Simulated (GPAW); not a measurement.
**CaCl2 in GPAW: convergence with k mesh**

The system is CaCl2.

```xyz
6
Lattice="6.4052 0.0000 0.0000 0.0000 6.4052 0.0000 0.0000 0.0000 4.1843" Properties=species:S:1:pos:R:3 pbc="T T T"
Ca    0.0000    0.0000    0.0000
Ca    3.2026    3.2026    2.0922
Cl    1.2605    5.1447    2.0922
Cl    1.9421    1.9421    0.0000
Cl    5.1447    1.2605    2.0922
Cl    4.4631    4.4631    0.0000
```

The cell comes from a database or a generator and needn't be the stable form of this composition.

```yaml
Program: GPAW 26.7.0
Task: convergence study
Functional: PBE
Potentials_or_basis: GPAW PAW data sets (gpaw-data 1.2.1), newer versions
Cutoff: 600 eV
Basis: pw
k_mesh: 1 × 1 × 2
Occupations: fermi-dirac, width 0.05 eV
Spin: no spin polarisation
```

These are the settings of the first run; the series varies k mesh, with any setting tied to it.

Hardware: 1 thread of Arm Neoverse V1, with other jobs on the host.

| k mesh | energy less the tightest run, at zero smearing (meV/atom) | pressure (GPa) | largest force (eV/Å) | gap on the mesh (eV) | SCF cycles | CPU time (s) | peak memory (GiB) |
| --- | --- | --- | --- | --- | --- | --- | --- |
| 1 × 1 × 2 | 25.19 | 0.91 | 0.019 | 5.304 | 11 | 15 | 0.21 |
| 2 × 2 × 2 | 10.42 | 0.85 | 0.017 | 5.331 | 11 | 32 | 0.22 |
| 2 × 2 × 3 | 0.94 | 0.74 | 0.007 | 5.335 | 11 | 32 | 0.22 |
| 2 × 2 × 4 | 0.41 | 0.73 | 0.006 | 5.335 | 11 | 46 | 0.24 |
| 3 × 3 × 4 | 0.07 | 0.73 | 0.006 | 5.336 | 11 | 59 | 0.25 |
| 3 × 3 × 5 | 0.01 | 0.73 | 0.006 | 5.336 | 11 | 59 | 0.25 |
| 4 × 4 × 6 | 0.00 | 0.73 | 0.006 | 5.336 | 11 | 130 | 0.33 |
| 5 × 5 × 7 | 0.00 | 0.73 | 0.006 | 5.336 | 11 | 160 | 0.37 |
| 6 × 6 × 9 | 0.00 | 0.73 | 0.006 | 5.336 | 11 | 290 | 0.52 |

Against the tightest run, the energy stays within 1 meV/atom from 2 × 2 × 3 on; the pressure stays within 0.1 GPa from 2 × 2 × 3 on; the largest force stays within 0.005 eV/Å from 2 × 2 × 3 on; the gap on the mesh stays within 0.01 eV from 2 × 2 × 2 on. Meshes of other sizes hit other points, so gaps and Fermi surfaces needn't settle smoothly. The tightest run that finished is the yardstick and may itself not be fully converged.

Caveat, for the tightest run too: an odd mesh through Γ misses points on the zone boundary, where band edges often lie.
